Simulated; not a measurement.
## Notes on CaMg2As2

```
CELL_PARAMETERS angstrom
2.18712 3.78820 0.00000
-2.18712 3.78820 0.00000
0.00000 0.00000 7.18625
ATOMIC_POSITIONS crystal
Ca 0.00000 0.00000 0.00000
Mg 0.33330 0.33340 0.63420
Mg 0.66670 0.66660 0.36580
As 0.33330 0.33340 0.25070
As 0.66670 0.66660 0.74930
```

Single point with PBE, no spin polarisation. Cutoff 420 eV, PAW datasets, 7×7×4 Γ-centred k mesh, fermi-dirac filling (width 0.1 eV).

- Formation energy: -0.95 eV an atom against the elements' usual phases (free molecules for gases, crystals otherwise, with no correction for O₂ or N₂), so it is bound against them; other compounds may still compete. Relaxing would lower it.
- Electronic structure: The gap is 1.30 eV, indirect (the least direct gap found is 1.54 eV).
- Stress: The pressure is -0.2 GPa (compression positive), so with the atoms held at these fractions the cell is close to zero pressure.
- Forces: The largest is on As4 (and as large on other atoms): 0.06 eV/Å, components (0.00, 0.00, -0.06). It makes 108° with the line to a nearest neighbour, Mg3 at 2.66 Å.

Origin: a database entry at a rescaled volume.

The run behind this (5 atoms in its input) took 40 s of wall time on one thread (processor not recorded). The program was a development build.
